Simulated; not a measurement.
BN under changes of volume

One of the cells (9.145 Å³/atom); the others are scaled copies at fixed shape and fractional positions:

```
N B
1.0
     1.25112    0.72234    3.37293
    -1.25112    0.72234    3.37293
     0.00000   -1.44467    3.37293
N B
1 1
Direct
  0.66724 0.66724 0.66724
  0.00033 0.00033 0.00033
```

The cell is a database's computed one.

* Program: an electronic-structure code
* Functional: r2SCAN
* Potentials or basis: all-electron LAPW, scalar-relativistic
* Cutoff: 524 eV (chosen from the basis error)
* Basis error allowed: 0.001 eV/atom
* k mesh: 12 × 12 × 12
* Occupations: fermi-dirac, width 0.05 eV
* Spin: no spin polarisation

| volume (Å³/atom) | energy over the lowest point (meV/atom) | pressure (GPa) | gap on the mesh (eV) | largest force (eV/Å) |
| --- | --- | --- | --- | --- |
| 8.596 | ? | ? | ? | ? |
| 8.779 | 11.09 | 10.4 | 4.85 | 0.006 |
| 8.962 | 2.49 | 4.8 | 4.82 | 0.007 |
| 9.145 | 0.00 | -0.3 | 4.80 | 0.008 |
| 9.328 | 3.09 | -5.0 | 4.77 | 0.009 |
| 9.510 | 11.29 | -9.3 | 4.74 | 0.011 |
| 9.693 | 24.12 | -13.2 | 4.72 | 0.012 |

Question: What does the run at 8.596 Å³/atom give?

Answer: Energy over the lowest point 26.40 meV/atom; pressure 16.5 GPa; gap on the mesh 4.87 eV; largest force 0.004 eV/Å.

Worked out: A Birch-Murnaghan fit of order 3 (a polynomial in V^(-2/3)) to the other rows has its minimum at 9.13 Å³/atom with B0 = V·E''(V) = 246 GPa and B' = 3.6 at fixed shape and positions, which overstates the stiffness. It gives 26.42 meV/atom at 8.596 Å³/atom, against the run's 26.40, and -dE/dV = 16.5 GPa, against 16.5. A straight line through the other rows of the gap, of slope -1.33 eV per unit of ln V, extrapolates to 4.88 eV, against the run's 4.87.

Energies are extrapolated to zero smearing.

A mesh can miss the band edges.

Run times: 7 timed runs behind this (r2SCAN single point; inputs of 2 atoms) needed 40 to 42 s of wall time each (median 42 s), on one thread of Arm Neoverse V1. Launch command: `dft run input.yaml --threads 1 --pin off --max-ram 3072MiB --backend cpu --events-out ev --progress --plain --runs-dir out`. The hosts were shared with other jobs. The program was a development build.
